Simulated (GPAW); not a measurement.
# CrB2 (P6/mmm) in GPAW: reference runs

How does CrB2 come out in PBEsol? The cell is run as given and disturbed.

Everything below comes from runs of GPAW 26.7.0. Logs are shortened: lines on timing, memory, paths and dates and some standing lists are left out, and cuts for length are marked. The log counts tension as positive stress, the text compression.

### 1 The structure

Symmetry: P6/mmm, No. 191, hexagonal system. The conventional cell has a = 2.970 Å, b = 2.970 Å, c = 3.070 Å, α = 90.00°, β = 90.00°, γ = 120.00°. Cr (site symmetry 6/mmm) is surrounded by 12 B at 2.30 Å. Around B (site symmetry -6m2) lie 3 B at 1.71 Å.

### 2 Single point, PBEsol, collinear spin, ferromagnetic start

The input, run.py:

```python
from ase import Atoms
from ase.dft.bandgap import bandgap
from ase.io import write
from ase.units import Bohr, GPa
from gpaw import GPAW, PW, setup_paths
from gpaw.elf import elf_from_dft_calculation

setup_paths.insert(0, '.')

atoms = Atoms(['Cr', 'B', 'B'],
              cell=[[2.97, 0.0, 0.0],
                    [-1.485, 2.5720954492, 0.0],
                    [0.0, 0.0, 3.07]],
              scaled_positions=[[0.0, 0.0, 0.0],
                                [0.6666666667, 0.3333333333, 0.5],
                                [0.3333333333, 0.6666666667, 0.5]],
              pbc=True)
atoms.set_initial_magnetic_moments([3.0, 0.0, 0.0])

calc = GPAW(mode=PW(800),
            xc='PBEsol',
            kpts={'size': (10, 10, 9), 'gamma': True},
            occupations={'name': 'fermi-dirac', 'width': 0.05},
            nbands=16,
            convergence={'density': 1e-05, 'energy': 1e-05},
            maxiter=150,
            txt='gpaw.txt')
atoms.calc = calc
energy = atoms.get_potential_energy()
forces = atoms.get_forces()
stress = atoms.get_stress()
calc.write('gs.gpw')
write('result.traj', atoms)
print(f'Energy: {energy:.6f} eV')
print('Forces (eV/A):')
print(forces.round(4))
print('Stress (GPa):', (stress / GPa).round(3))
print('Moments:', calc.get_magnetic_moments().round(3))
print('Fermi level:', round(calc.get_fermi_level(), 4), 'eV')
print(f'Gap: {bandgap(calc)[0]:.4f} eV, direct: {bandgap(calc, direct=True)[0]:.4f} eV')

# fields on the real-space grid
write('density.cube', atoms, data=calc.get_pseudo_density() * Bohr**3)
write('potential.cube', atoms, data=calc.get_electrostatic_potential())
write('spin.cube', atoms, data=(calc.get_pseudo_density(spin=0) - calc.get_pseudo_density(spin=1)) * Bohr**3)
write('elf.cube', atoms, data=elf_from_dft_calculation(calc).data)
```

Potentials or basis: PAW data sets generated in the run's folder for this functional, pw.

Command:

```bash
gpaw-setup -f PBEsol B Cr
OMP_NUM_THREADS=1 python run.py
```

gpaw.txt:

```text
__  _  _
 | _ |_)|_||  |
 |__||  | ||/\| - 26.7.0

Input parameters:
  mode=PW(ecut=800.0),
  convergence={'density': 1e-05, 'energy': 1e-05},
  kpts=MonkhorstPack(size=(10, 10, 9), gamma=True),
  maxiter=150,
  nbands=16,
  occupations=Occupations(name='fermi-dirac', width=0.05),
  xc=XC(name='PBEsol')

Diagonalizing LCAO Hamiltonian
Converting LCAO to pw mode

        B
           B

       Cr

Atoms  # Å, Bohr magnetons
|   | symbol |         x |        y |        z |    initial magnetic moments |
|---|--------|-----------|----------|----------|-----------------------------|
| 0 |     Cr |  0.000000 | 0.000000 | 0.000000 | ( 0.0000,  0.0000,  3.0000) |
| 1 |      B |  1.485000 | 0.857365 | 1.535000 | ( 0.0000,  0.0000,  0.0000) |
| 2 |      B | -0.000000 | 1.714730 | 1.535000 | ( 0.0000,  0.0000,  0.0000) |

Unit cell  # Å
| periodic |         x |        y |        z |  lengths |     angles |
|----------|-----------|----------|----------|----------|------------|
|      yes |  2.970000 | 0.000000 | 0.000000 | 2.970000 |  90.000000 |
|      yes | -1.485000 | 2.572095 | 0.000000 | 2.970000 |  90.000000 |
|      yes |  0.000000 | 0.000000 | 3.070000 | 3.070000 | 120.000000 |

Number of symmetries: 24
Symmetry operations  # r_c * U_cc + t_c -> r_c
|    | kind |            matrix            |
|----|------|------------------------------|
|  0 |  σ   |  1, 1, 0,  0,-1, 0,  0, 0, 1 |
|  1 |  C2  |  1, 1, 0,  0,-1, 0,  0, 0,-1 |
|  2 |  C6  |  1, 1, 0, -1, 0, 0,  0, 0, 1 |
|  3 |  S6  |  1, 1, 0, -1, 0, 0,  0, 0,-1 |
|  4 |  E   |  1, 0, 0,  0, 1, 0,  0, 0, 1 |
|  5 |  σ   |  1, 0, 0,  0, 1, 0,  0, 0,-1 |
|  6 |  σ   |  1, 0, 0, -1,-1, 0,  0, 0, 1 |
|  7 |  C2  |  1, 0, 0, -1,-1, 0,  0, 0,-1 |
|  8 |  σ   |  0, 1, 0,  1, 0, 0,  0, 0, 1 |
|  9 |  C2  |  0, 1, 0,  1, 0, 0,  0, 0,-1 |
| 10 |  C3  |  0, 1, 0, -1,-1, 0,  0, 0, 1 |
| 11 |  S3  |  0, 1, 0, -1,-1, 0,  0, 0,-1 |
| 12 |  C6  |  0,-1, 0,  1, 1, 0,  0, 0, 1 |
| 13 |  S6  |  0,-1, 0,  1, 1, 0,  0, 0,-1 |
| 14 |  σ   |  0,-1, 0, -1, 0, 0,  0, 0, 1 |
| 15 |  C2  |  0,-1, 0, -1, 0, 0,  0, 0,-1 |
| 16 |  σ   | -1, 0, 0,  1, 1, 0,  0, 0, 1 |
| 17 |  C2  | -1, 0, 0,  1, 1, 0,  0, 0,-1 |
| 18 |  C2  | -1, 0, 0,  0,-1, 0,  0, 0, 1 |
| 19 |  i   | -1, 0, 0,  0,-1, 0,  0, 0,-1 |
| 20 |  C3  | -1,-1, 0,  1, 0, 0,  0, 0, 1 |
| 21 |  S3  | -1,-1, 0,  1, 0, 0,  0, 0,-1 |
| 22 |  σ   | -1,-1, 0,  0, 1, 0,  0, 0, 1 |
| 23 |  C2  | -1,-1, 0,  0, 1, 0,  0, 0,-1 |

BZ-sampling:
  Number of BZ points: 900
  Number of IBZ points: 70

  Monkhorst-Pack size: [10, 10, 9]
  Monkhorst-Pack shift: [0.05, 0.05, 0.0]

K-points  # in reciprocal-cell coordinates
|     |                                coordinates |     weight |
|-----|--------------------------------------------|------------|
|   0 | (  0.00000000,   0.00000000,   0.00000000) | 0.00111111 |
|   1 | (  0.00000000,   0.00000000,   0.11111111) | 0.00222222 |
|   2 | (  0.00000000,   0.00000000,   0.22222222) | 0.00222222 |
|   3 | (  0.00000000,   0.00000000,   0.33333333) | 0.00222222 |
|   4 | (  0.00000000,   0.00000000,   0.44444444) | 0.00222222 |
|   5 | (  0.10000000,   0.00000000,   0.00000000) | 0.00666667 |
|   6 | (  0.10000000,   0.00000000,   0.11111111) | 0.01333333 |
|   7 | (  0.10000000,   0.00000000,   0.22222222) | 0.01333333 |
|   8 | (  0.10000000,   0.00000000,   0.33333333) | 0.01333333 |
|   9 | (  0.10000000,   0.00000000,   0.44444444) | 0.01333333 |
| ... |                                            |            |
|  69 | (  0.50000000,   0.50000000,   0.44444444) | 0.00666667 |

Plane wave coefficients: 1218
Cutoff: 800.0 eV

Spin-components: 2 (collinear spins)
Bands:           16
Projectors:      16
Spin-degeneracy: 1
Datatype:        complex128

Parallelization:
  kpt:    1
  domain: 1
  band:   1

Density:
  Valence electrons: 12.0
  Components: 2
  Grid points: [20 20 21]
  Charge: 0.0  # |e|

Potential:
  Grid points: [20 20 21]

species:
  Cr:
    name:    Chromium
    Z:       24.0
    valence: 6
    core:    18
    charge:  0.0  # [|e|]
    compensation charges:
      type: gauss
      rc: 0.35  # [Å]
      lmax: 2
    cutoffs:
      filter: 2.14  # [Å]
      core: 3.04  # [Å]
    projectors
    | kind |    occ | energy [eV] | rcut [Å] |
    |------|--------|-------------|----------|
    |   4s |  1.000 |      -4.015 |    1.164 |
    |   4p |  0.000 |      -0.955 |    1.217 |
    |   3d |  5.000 |      -2.928 |    1.111 |
    |    s |        |      23.196 |    1.164 |
    |    p |        |      26.257 |    1.217 |
    |    d |        |      24.283 |    1.111 |

    Using partial waves for Cr as LCAO basis

  B:
    name:    Boron
    Z:       5.0
    valence: 3
    core:    2
    charge:  0.0  # [|e|]
    compensation charges:
      type: gauss
      rc: 0.20  # [Å]
      lmax: 2
    cutoffs:
      filter: 1.14  # [Å]
      core: 1.42  # [Å]
    projectors
    | kind |    occ | energy [eV] | rcut [Å] |
    |------|--------|-------------|----------|
    |   2s |  2.000 |      -9.361 |    0.635 |
    |   2p |  1.000 |      -3.555 |    0.635 |
    |    s |        |      17.850 |    0.635 |
    |    p |        |      23.657 |    0.635 |
    |    d |        |       0.000 |    0.635 |

    Using partial waves for B as LCAO basis

Reference energy: -29884.838803  # eV

eigensolver:
  PPCG
  Converge bands: occupied
  niter=2

density mixing:
  MSR1-Mixer
  Pratt-step length: 0.05
  Maximum mixing coefficient: 0.75
  Old densities: 10
  SVD Regularization: 0.005
  Good broyden scale: 1.0
  Trust region scale: 1.0
  Backstep threshold: 4.0
  History deletion threshold: 6.0
  Fourier metric: weight=20.0, sigma=0.015

occupation numbers:
  Fermi-Dirac:
    width: 0.0500  # eV

poisson solver:
  ecut: 6400.0  # eV

xc functional:
  name: PBEsol with 2 nearest neighbor stencil

convergence criteria:
- Maximum integral of absolute [dens]ity change: 1e-05 electrons / valence electron
- Maximum [total energy] change in last 3 cyles: 1e-05 eV / valence electron
- Maximum integral of absolute [eigenst]ate change: 4e-08 eV^2 / valence electron
maximum number of iterations: 150

SCF iterations
|iter     | |      energy | eigst |  dens |  magmom |
|---------|-|-------------|-------|-------|---------|
|iter:   1| |  -25.773933 | +0.32 |       |  +2.9939|
|iter:   2| |  -25.536096 | -1.66 | -0.64 |  +2.9326|
|iter:   3| |  -25.249376 | -1.70 | -0.70 |  +2.5813|
|iter:   4| |  -25.282673 | -2.59 | -0.99 |  +2.3240|
|iter:   5| |  -25.336753 | -2.65 | -1.16 |  +1.9002|
|iter:   6| |  -25.358902 | -2.96 | -1.53 |  +1.4923|
|iter:   7| |  -25.362728 | -3.47 | -1.84 |  +1.2145|
|iter:   8| |  -25.367442 | -3.50 | -1.81 |  +1.2642|
|iter:   9| |  -25.367456 | -4.59 | -2.40 |  +1.2317|
|iter:  10| |  -25.367468c| -5.49 | -3.00 |  +1.2298|
|iter:  11| |  -25.367474c| -6.78 | -3.56 |  +1.2333|
|iter:  12| |  -25.367474c| -7.64c| -4.33 |  +1.2336|
|iter:  13| |  -25.367474c| -7.98c| -4.76 |  +1.2334|
|iter:  14| |  -25.367474c| -8.70c| -5.16c|  +1.2334|

Converged in 14 steps
Energy contributions relative to reference atoms: (reference = -29884.838803)

Energy contributions:
  Kinetic:          -2.678347
  Coulomb:          -0.208594
  Zero:              0.250239
  External:          0.000000
  Xc:              -22.722499
  Entropy:          -0.016546
  Spinorbit:         0.000000
  ----------------------------
  Free energy:     -25.375747
  Extrapolated:    -25.367474

dipole moment: (-3.640591, -6.305688, -7.526339)  # |e|*Ang

Total magnetic moment: (0.000000, 0.000000, 1.233397)

Local magnetic moments
|        x |        y |         z |
|----------|----------|-----------|
| 0.000000 | 0.000000 |  1.210342 |  # Cr   0
| 0.000000 | 0.000000 | -0.008367 |  # B    1
| 0.000000 | 0.000000 | -0.008367 |  # B    2

Fermi level: 11.878
Eigenvalues  # (at kpt = [0.000, 0.000, 0.000])
| band index |      eig [eV] | occ [0-1] |      eig [eV] | occ [0-1] |
|------------|---------------|-----------|---------------|-----------|
|          0 |        -2.802 |     1.000 |        -2.734 |     1.000 |
|          1 |         8.082 |     1.000 |         8.525 |     1.000 |
|          2 |         8.082 |     1.000 |         8.525 |     1.000 |
|          3 |         8.220 |     1.000 |         9.184 |     1.000 |
|          4 |         9.158 |     1.000 |         9.384 |     1.000 |
|          5 |        11.386 |     1.000 |        12.298 |     0.000 |
|          6 |        11.386 |     1.000 |        12.298 |     0.000 |
|          7 |        13.967 |     0.000 |        14.628 |     0.000 |
|          8 |        13.967 |     0.000 |        14.628 |     0.000 |
|          9 |        17.169 |     0.000 |        17.248 |     0.000 |
|         10 |        17.169 |     0.000 |        17.248 |     0.000 |
|         11 |        19.287 |     0.000 |        19.239 |     0.000 |
|         12 |        19.848 |     0.000 |        20.532 |     0.000 |
|         13 |        22.033 |     0.000 |        21.949 |     0.000 |
|        ... |               |           |               |           |
|         15 |        22.772 |     0.000 |        23.624 |     0.000 |

No gap
No difference between direct/indirect transitions

Forces  # eV/Ang
|        x |        y |       z |
|----------|----------|---------|
|  0.00000 | -0.00000 | 0.00000 |  # Cr   0
|  0.00000 |  0.00000 | 0.00000 |  # B    1
| -0.00000 |  0.00000 | 0.00000 |  # B    2

Stress tensor  # eV/Ang^3
|         x |         y |        z |
|-----------|-----------|----------|
|  0.049141 | -0.000000 | 0.000000 |
| -0.000000 |  0.049141 | 0.000000 |
|  0.000000 |  0.000000 | 0.078739 |

# Writing to gs.gpw (mode='')
```

It took 34 s on 1 thread of Intel Xeon 6975P-C (Granite Rapids), shared host; peak memory 0.2 GiB.

Results:

```yaml
Free_energy: -25.3757 eV
Pressure: -9.5 GPa
Band_gap_on_the_k_mesh: none (metal or under the smearing width)
Net_moment: 1.23 μB per cell
Site_moments: Cr +1.21; B -0.01 μB
```

Caveat: a cell with one magnetic atom can't hold antiferromagnetic order, which such compounds often take.

### 3 Single point, PBEsol, collinear spin, ferromagnetic start (atoms moved at random, drawn with an rms of 0.05 Å)

Edit run.py of step 2 so:

```diff
@@ -3,5 +3,4 @@
 from ase.io import write
-from ase.units import Bohr, GPa
+from ase.units import GPa
 from gpaw import GPAW, PW, setup_paths
-from gpaw.elf import elf_from_dft_calculation
 
@@ -13,5 +12,5 @@
                     [0.0, 0.0, 3.07]],
-              scaled_positions=[[0.0, 0.0, 0.0],
-                                [0.6666666667, 0.3333333333, 0.5],
-                                [0.3333333333, 0.6666666667, 0.5]],
+              scaled_positions=[[0.009856, 0.0203, 0.002822],
+                                [0.667414, 0.341165, 0.484862],
+                                [0.333107, 0.65366, 0.513822]],
               pbc=True)
@@ -40,7 +39 @@
 print(f'Gap: {bandgap(calc)[0]:.4f} eV, direct: {bandgap(calc, direct=True)[0]:.4f} eV')
-
-# fields on the real-space grid
-write('density.cube', atoms, data=calc.get_pseudo_density() * Bohr**3)
-write('potential.cube', atoms, data=calc.get_electrostatic_potential())
-write('spin.cube', atoms, data=(calc.get_pseudo_density(spin=0) - calc.get_pseudo_density(spin=1)) * Bohr**3)
-write('elf.cube', atoms, data=elf_from_dft_calculation(calc).data)
```

Potentials or basis: PAW data sets generated in the run's folder for this functional, pw.

Command:

```bash
gpaw-setup -f PBEsol B Cr
OMP_NUM_THREADS=1 python run.py
```

Run time: 3.3 min. Hardware: 1 thread of Intel Xeon 6975P-C (Granite Rapids), shared host; peak memory 0.58 GiB.

It converged, with:

| Quantity | Value |
| --- | --- |
| Free energy | -25.3088 eV |
| Pressure | -8.8 GPa |
| Largest force | 1.323 eV/Å |
| Band gap on the k mesh | none (metal or under the smearing width) |
| Net moment | 1.20 μB per cell |
| Site moments | Cr +1.17; B -0.01 μB |

Forces in eV/Å, atoms in the order of the input:
```
Cr   0.040 -0.551 -0.091
B    0.528 -0.573  0.496
B   -0.567  1.124 -0.405
```

Stress tensor (GPa, compression positive):
```
 -5.04  -1.62   0.03
 -1.62  -9.30  -0.07
  0.03  -0.07 -11.92
```

Levels at points of the mesh, in eV from the Fermi level:
Spin up:
```tsv
k point	band 5	band 6	band 7	band 8	band 9	band 10
(0.00, 0.00, 0.00)	-2.70	-0.48	-0.45	1.85	2.37	4.79
(0.00, 0.50, 0.00)	-3.71	-0.83	-0.04	0.46	3.75	5.64
(0.50, 0.00, 0.00)	-3.49	-0.86	-0.04	0.46	3.43	5.70
(0.50, 0.50, 0.00)	-3.46	-0.88	-0.04	0.46	3.08	5.80
```
Spin down:
| k point | band 2 | band 3 | band 4 | band 5 | band 6 | band 7 | band 8 | band 9 |
| --- | --- | --- | --- | --- | --- | --- | --- | --- |
| (0.00, 0.00, 0.00) | -3.58 | -3.12 | -2.69 | -2.50 | 0.37 | 0.44 | 2.53 | 2.94 |
| (0.00, 0.50, 0.00) | -10.08 | -4.11 | -3.77 | -2.83 | 0.03 | 1.12 | 1.86 | 3.76 |
| (0.50, 0.00, 0.00) | -10.23 | -4.01 | -3.63 | -2.71 | -0.03 | 1.11 | 1.85 | 3.44 |
| (0.50, 0.50, 0.00) | -10.17 | -3.89 | -3.50 | -2.68 | -0.06 | 1.09 | 1.84 | 3.10 |

Caveat: a cell with one magnetic atom can't hold antiferromagnetic order, which such compounds often take.
